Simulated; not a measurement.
**Deforming LaTe**

```
CELL_PARAMETERS angstrom
0.00000 3.21100 3.21100
3.21100 0.00000 3.21100
3.21100 3.21100 0.00000
ATOMIC_POSITIONS crystal
La 0.00000 0.00000 0.00000
Te 0.50000 0.50000 0.50000
```

Atoms are numbered in the order listed.

The cell is COD entry 1537884, as deposited and not checked against the literature; nothing was relaxed.

Spin–orbit coupling is left out, though it moves levels of the heavy atoms by tenths of an eV or more.

All numbers below come from DFT, PBE, all-electron LAPW, scalar-relativistic.

Settings: a Γ-centred 10×10×10 k mesh, Fermi–Dirac smearing of 0.08 eV, basis error target 1 meV/atom, no spin polarisation.

The unchanged cell is at 1.85 GPa.

In a metal, stresses and small energies carry noise from the k mesh.

x, y and z are the Cartesian axes of the cell as listed; fractional coordinates follow a strain, and an engineering shear is twice the off-diagonal strain component.

With equal xy, yz and zx engineering shear strains of +3 %: energy change +2 meV/atom; stress change (xx, yy, zz, yz, xz, xy) 0.00, 0.00, 0.00, -0.21, -0.21, -0.21 GPa, compression positive.

Task: With this change (xy engineering shear strain of +1.5 %), what becomes of the energy and stress?

Result: Energy change under 1 meV/atom; stress change (xx, yy, zz, yz, xz, xy) 0.00, 0.00, -0.01, 0.00, 0.00, -0.11 GPa, compression positive.

With atom 2 (Te) moved by (0.0289, 0.0289, 0.0289) Å: energy change +4 meV/atom; stress change (xx, yy, zz, yz, xz, xy) 0.05, 0.05, 0.05, -0.02, -0.02, -0.02 GPa, compression positive; change of the force on Te2 (-0.167, -0.167, -0.167) eV/Å.

Task: What force constant does this one finite step give for Te2 along its displacement (all its periodic images move with it)?

Result: k = −ΔF·u/|u|² = 5.80 eV/Å², so the force pulls the atom back.

Time and hardware: 4 timed runs behind this (inputs of 2 atoms) took 23 to 58 s of wall time each, on one thread of Arm Neoverse V1 (where recorded). Launch command: `dft run input.yaml --threads 1 --pin off --max-ram 2048MiB --backend cpu --events-out ev --progress --plain --runs-dir out`. Some hosts were shared with other jobs. The program was a development build.
